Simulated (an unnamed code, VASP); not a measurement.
Two plane-wave programs on ScAl

```
CELL_PARAMETERS angstrom
3.37035 0.00000 0.00000
0.00000 3.37035 0.00000
0.00000 0.00000 3.37035
ATOMIC_POSITIONS crystal
Sc 0.50000 0.50000 0.50000
Al 0.00000 0.00000 0.00000
```

The cell comes from a database or a generator and needn't be the stable form of this composition.

Alike in both runs: task single point; functional PBE; k mesh 8 × 8 × 8; occupations fermi-dirac, width 0.05 eV; no spin polarisation.

|  | VASP | unnamed code |
| --- | --- | --- |
| version | VASP 6.6.1 | unnamed code |
| potentials or method | VASP PAW PBE potentials, release 64 (Sc_sv, Al) | unnamed-code PAW |
| plane-wave cutoff (eV) | 520 | 420 |
| valence electrons in the cell | 14 | 14 |

```tsv
	VASP	unnamed code	unnamed code less VASP
gap on the k mesh at the Fermi level (eV)	none	none	-
pressure (GPa)	0.7	0.6	-0.08
```

A gap of «none» marks a metal or a gap that the smearing closes.

How long it took:

- unnamed code: 0.89 s of wall time on 2 threads of an Intel Xeon Platinum 8375C (Ice Lake), started by `dft run input.yaml --threads 2 --pin off --max-ram 5120MiB --backend cpu --events-out ev --progress --plain --runs-dir out`.

Each time is that of a single run on a shared host, so it is rough. A time includes anything else that the run computed. The unnamed code was a development build. These times show the scale of the cost.
